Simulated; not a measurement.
# YI3: the band gap up the ladder of functionals

An exercise on one series of results from a longer session: the logs are not shown, and one member is left open.

Program: an electronic-structure code. PAW datasets, plane waves. The values are computed, spin-unpolarised, and not measurements.

### Starting point

The cell was relaxed beforehand with r2SCAN+rVV10.

The symmetry is R-3 (No. 148, trigonal); a = 7.493 Å, c = 20.809 Å in the conventional setting, 42.16 Å³ an atom. Near Y stand 6 I at 3.03 Å; near I stand 2 Y at 3.03 Å.

Structure file:

```
Y I
1.0
     3.74643    2.16300    6.93635
    -3.74643    2.16300    6.93635
     0.00000   -4.32601    6.93635
Y I
2 6
Direct
  0.16633 0.16633 0.16633
  0.83367 0.83367 0.83367
  0.07389 0.75691 0.41667
  0.41667 0.07389 0.75691
  0.75691 0.41667 0.07389
  0.92611 0.24309 0.58333
  0.58333 0.92611 0.24309
  0.24309 0.58333 0.92611
```

Set-up of the first run:

The input, input.yaml:

```yaml
crystal:
  lattice:
    - [3.7464329314, 2.1630040615, 6.9363464856]
    - [-3.7464329314, 2.1630040615, 6.9363464856]
    - [0.0, -4.3260081229, 6.9363464856]
  atoms:
    - { symbol: "Y", position: [0.1663283277, 0.1663283277, 0.1663283277] }
    - { symbol: "Y", position: [0.8336716723, 0.8336716723, 0.8336716723] }
    - { symbol: I, position: [0.0738927224, 0.7569093871, 0.4166665097] }
    - { symbol: I, position: [0.4166665097, 0.0738927224, 0.7569093871] }
    - { symbol: I, position: [0.7569093871, 0.4166665097, 0.0738927224] }
    - { symbol: I, position: [0.9261072776, 0.2430906129, 0.5833334903] }
    - { symbol: I, position: [0.5833334903, 0.9261072776, 0.2430906129] }
    - { symbol: I, position: [0.2430906129, 0.5833334903, 0.9261072776] }
kpoints:
  mp_grid: { grid: [4, 4, 4] }
  band_path:
    path:
      - [[0.0, 0.0, 0.0], [-0.5, -0.5, -0.5], [-0.5, -0.2314945516359, -0.7685054483641]]
      - [[-0.2314945516359, 0.2314945516359, -0.5], [4.927002844198e-18, 7.560599576561e-17, -0.5], [0.0, 0.0, 0.0], [-6.190928741558e-17, 0.3657472758179, -0.3657472758179]]
      - [[-0.3657472758179, 8.053299860981e-17, -0.6342527241821], [-0.5, 9.854005688396e-18, -0.5], [0.0, 0.0, 0.0]]
    npoints: 10
hamiltonian:
  xc: pbe
scf:
  occupations: { method: fermi_dirac, width: 0.02 }
  n_extra_bands: 6
output:
  forces: true
  stress: true
  eigenvalues: true
```

Command:

```bash
$ dft run input.yaml --threads 2 --pin off --max-ram 20275MiB --backend cpu --events-out ev --progress --plain --runs-dir out
```

Steps of the session up to this table: PBE band path; r2SCAN at the same geometry; Single point with HSE06; PBE+SOC; PBE0 at the same geometry.

One of the session's tables, all rows but one given; the rest of the session is left out.

```
  level  gap (eV)
    PBE      2.69
 r2SCAN      3.11
  HSE06         ?
PBE+SOC      2.37
   PBE0      4.37
```

Estimate the missing values for HSE06.

**Answer.** gap (eV): 3.66. In the column «gap (eV)» it lies between r2SCAN (3.11) and PBE0 (4.37).

Meshes: PBE 4×4×4, r2SCAN 4×4×4, HSE06 2×2×2, PBE+SOC 4×4×4, PBE0 2×2×2

PBE+SOC gives the least gap, 2.37 eV, and PBE0 the largest, 4.37 eV. PBE reaches 74 % of the HSE06 value, and r2SCAN 85 %. PBE0 lies 0.71 eV above HSE06, which differs from it by screening the long-range exchange.

To keep in mind: Warnings in the runs' records: stress scf threshold loose, stress exchange threshold loose.

Cost: 5 timed runs behind this (inputs of 8 atoms) took 20 to 48 s of wall time each (median 21 s), on 2 threads of AMD EPYC 7R13 (Zen 3), plus one NVIDIA H100 GPU for 3 of the runs. Of these: PBE band structure, 20 s on 2 threads; r2SCAN single point, 21 s on 2 threads; PBE0 single point, 48 s on one NVIDIA H100 GPU, with 2 threads; HSE06 single point, 48 s on one NVIDIA H100 GPU, with 2 threads. The times give a sense of scale, and aren't a controlled comparison. The hosts were shared with other jobs. The program was a development build.
